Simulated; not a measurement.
AlCr2: do energies and stresses tell the same story?

Computed with DFT PBE, scalar-relativistic, plane waves, PAW.

Plane waves to 420 eV, a k mesh through Γ of 20×20×20 on the computed 3-atom cell and Gaussian smearing (0.10 eV); no spin polarisation.

Relaxed cell: I4/mmm, a = 2.955 Å, b = 2.955 Å, c = 8.651 Å, α = 90.00°, β = 90.00°, γ = 90.00°, 3 atoms in the primitive cell. Whether it is the stable form of this composition wasn't checked.

Energies at zero smearing and pressures from the stress tensor, at volumes with shape and atoms relaxed:
```json
{"V (Å³/atom)": "11.081", "E − E(first) (meV/atom)": "0.00", "P (GPa)": "30.83"}
{"V (Å³/atom)": "11.458", "E − E(first) (meV/atom)": "-60.99", "P (GPa)": "21.22"}
{"V (Å³/atom)": "11.836", "E − E(first) (meV/atom)": "-101.02", "P (GPa)": "13.01"}
{"V (Å³/atom)": "12.214", "E − E(first) (meV/atom)": "-123.16", "P (GPa)": "6.00"}
{"V (Å³/atom)": "12.592", "E − E(first) (meV/atom)": "-130.01", "P (GPa)": "0.00"}
{"V (Å³/atom)": "12.969", "E − E(first) (meV/atom)": "-123.77", "P (GPa)": "-5.13"}
{"V (Å³/atom)": "13.347", "E − E(first) (meV/atom)": "-106.37", "P (GPa)": "-9.50"}
{"V (Å³/atom)": "13.851", "E − E(first) (meV/atom)": "-68.57", "P (GPa)": "-14.35"}
```

Q: Check P = −dE/dV between neighbouring volumes, and get the bulk modulus from the pressures alone.

A: With 1 eV/Å³ = 160.2 GPa:
```tsv
middle V (Å³/atom)	−ΔE/ΔV (GPa)	mean P (GPa)
11.270	25.868	26.026
11.647	16.979	17.113
12.025	9.390	9.502
12.403	2.904	2.998
12.781	-2.644	-2.565
13.158	-7.383	-7.317
13.599	-12.025	-11.926
```

The two differ by 0.16 GPa at most. The mean of two end pressures misses the average over a step by about ΔV² P″/12, up to 0.13 GPa here; with that taken off 0.03 GPa remains. The stress is the derivative of the free energy, not of the energy at zero smearing, and with free energies 0.01 GPa remains. Around V = 12.592 Å³/atom, the two neighbours give B = −V ΔP/ΔV = 12.592 × 11.13 / 0.755 = 185.4 GPa, against B0 = 184.3 GPa from the Birch–Murnaghan fit of the energies.

Spin polarisation was left out, and a magnetic state may lie lower.

A ferromagnetic start lost its moments in a first run, so spin was left out; other magnetic orders weren't tried.

Wall-clock times with 3 atoms in the input, where recorded: PBE fixed-volume relaxation (7 runs), 72 to 83 s each; PBE single point, 1.8 min; PBE cell relaxation, 2.1 min. They ran on one thread of Arm Neoverse V2. Launch command: `dft run input.yaml --threads 1 --pin off --max-ram 2560MiB --backend cpu --events-out ev --progress --plain --runs-dir out`. This isn't a like-for-like benchmark. The hosts were shared, so the times are rough. The program was a development build.
